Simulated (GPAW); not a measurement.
Set up this calculation in GPAW 26.7.0, as an ASE script.

- Task: relaxation of cell and atoms
- Functional: PBEsol
- Potentials or basis: PAW data sets generated in the run's folder for this functional
- Cutoff: 600 eV
- Basis: pw
- k mesh: 12 × 12 × 12
- Occupations: fermi-dirac, width 0.05 eV
- Spin: no spin polarisation
- Maxiter: 150
- Optimizer: BFGS
- Fmax: 0.02 eV/Å
- Max steps: 60
- Convergence: density=1e-05 forces=0.0001

Pt:

```
CELL_PARAMETERS angstrom
0.00000 1.96090 1.96090
1.96090 0.00000 1.96090
1.96090 1.96090 0.00000
ATOMIC_POSITIONS crystal
Pt 0.00000 0.00000 0.00000
```

The input as run:

run.py

```python
from ase import Atoms
from ase.filters import FrechetCellFilter
from ase.io import write
from ase.optimize import BFGS
from gpaw import GPAW, PW, setup_paths

setup_paths.insert(0, '.')

atoms = Atoms(['Pt'],
              cell=[[0.0, 1.9609, 1.9609],
                    [1.9609, 0.0, 1.9609],
                    [1.9609, 1.9609, 0.0]],
              scaled_positions=[[0.0, 0.0, 0.0]],
              pbc=True)

calc = GPAW(mode=PW(600),
            xc='PBEsol',
            kpts={'size': (12, 12, 12), 'gamma': True},
            occupations={'name': 'fermi-dirac', 'width': 0.05},
            nbands=17,
            convergence={'density': 1e-05, 'forces': 0.0001},
            maxiter=150,
            txt='gpaw.txt')
atoms.calc = calc
opt = BFGS(FrechetCellFilter(atoms), trajectory='relax.traj', logfile='-')
done = opt.run(fmax=0.02, steps=60)
calc.write('gs.gpw')
write('result.traj', atoms)
print('Converged:', done)
print('Cell:', atoms.cell.cellpar().round(4))
print('Volume:', round(atoms.get_volume(), 4))
print(atoms.get_scaled_positions().round(5))
```

Potentials or basis: PAW data sets generated in the run's folder for this functional, pw.

Command:

```console
$ gpaw-setup -f PBEsol Pt
$ OMP_NUM_THREADS=1 python run.py
```

Results of the run:

* Relaxed volume: 15.02 Å³/atom
* Relaxed cell: a = 2.770 Å, b = 2.770 Å, c = 2.770 Å, α = 60.00°, β = 60.00°, γ = 60.00°
* Space group after relaxing (to 0.05 Å): Fm-3m (No. 225)
* Energy gained by relaxing: 0.2 meV/atom
* Ionic steps: 2
* Pressure after relaxing: 0.1 GPa
* Band gap on the k mesh: none (metal or under the smearing width)

Caveat: the real-space grid changes only in steps as the cell moves.

Wall time 21 s on 1 thread of Arm Neoverse V1, on a shared host, peak memory 0.17 GiB.
